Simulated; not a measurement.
# AlN: a relaxation

The task, for AlN: find the bulk's equilibrium cell.

Method: DFT PBE, scalar-relativistic, plane waves, PAW.

2 further runs of the same task are left out: 2 set aside as unsound or not needed.

## (1) The structure to begin with

The structure is hexagonal, space group P6_3mc (No. 186). Conventional cell: a = 3.111 Å, b = 3.111 Å, c = 4.978 Å, α = 90.00°, β = 90.00°, γ = 120.00°. Al (site symmetry 3m) has 4 N at 1.89 to 1.92 Å as nearest neighbours. Around N (site symmetry 3m) lie 4 Al at 1.89 to 1.92 Å.

Structure file:

```xyz
4
Lattice="3.1110 0.0000 0.0000 -1.5555 2.6942 0.0000 0.0000 0.0000 4.9780" Properties=species:S:1:pos:R:3 pbc="T T T"
Al    0.0000    1.7961    0.0000
Al    1.5555    0.8981    2.4890
N     0.0000    1.7961    1.9165
N     1.5555    0.8981    4.4055
```

Source of the structure: the Crystallography Open Database.

(A quick probe on a coarse mesh, which set the mesh and smearing, is not shown.)

## (3) Full relaxation

Contents of input.yaml:

```yaml
crystal:
  lattice:
    - [3.1110021516, 0.0, 0.0]
    - [-1.5555010758, 2.6942068945, 0.0]
    - [0.0, 0.0, 4.978]
  atoms:
    - { symbol: Al, position: [0.3333333333, 0.6666666667, 0.0] }
    - { symbol: Al, position: [0.6666666667, 0.3333333333, 0.5] }
    - { symbol: "N", position: [0.3333333333, 0.6666666667, 0.385] }
    - { symbol: "N", position: [0.6666666667, 0.3333333333, 0.885] }
basis:
  ecutwfc: 420
kpoints:
  mp_grid: { grid: [12, 12, 6] }
hamiltonian:
  xc: pbe
scf:
  occupations: { method: gaussian, width: 0.02 }
output:
  forces: true
  stress: true
  eigenvalues: true
relax:
  adjacent_minimum: "off"
  f_tol: 0.005
  max_steps: 80
  cell: { stress_tol: 0.05 }
```

Run with:

```
$ dft run input.yaml --threads 4 --pin off --max-ram 10240MiB --backend cpu --events-out ev --progress --plain --runs-dir out
```

**Question.** What will these runs give? Wanted: bulk: relaxed cell; bulk: volume; bulk: formation energy.

The runs gave:

```
                                                                     quantity                                                                       value
                                                           bulk: relaxed cell  a = 3.130 Å, b = 3.130 Å, c = 5.018 Å, α = 90.00°, β = 90.00°, γ = 120.00°
                                                   bulk: space group (0.01 Å)                                                            P6_3mc (No. 186)
                                                                 bulk: volume                                                               10.65 Å³/atom
bulk: formation energy (elements from runs with the same settings, not shown)                                                               -1.37 eV/atom
```

In words: The bulk cell grew by 2.1 % in volume on relaxing. PBE usually gives cells somewhat too large. A measured lattice constant a of AlN is 3.11197 Å (a printed reference work, monograph); the calculated 3.130 Å misses it by +0.6 %. A measured lattice constant c of AlN is 4.9808 Å (quoted in “Self-assembly of well-separated AlN nanowires directly on sputtered metallic TiN films”, 2019, arxiv:1910.07391); the calculated 5.018 Å misses it by +0.7 %. That is the cell relaxed with PBE, without thermal expansion or zero-point motion.

**Sources of the measured values.**

From a printed reference work, monograph, for a bulk crystal of AlN: lattice constant a 3.11197 ± 0.00002 Å.

From “Self-assembly of well-separated AlN nanowires directly on sputtered metallic TiN films”, 2019, arxiv:1910.07391, for a bulk crystal of AlN: lattice constant c 4.9808 Å.

Cost: one of the runs behind this, the PBE cell relaxation (4 atoms in its input), took 16 s (wall time) on 4 threads of Intel Xeon Platinum 8259CL (Skylake/Cascade Lake), with a peak memory of 0.6 GiB. The host was shared, and the program was a development build.
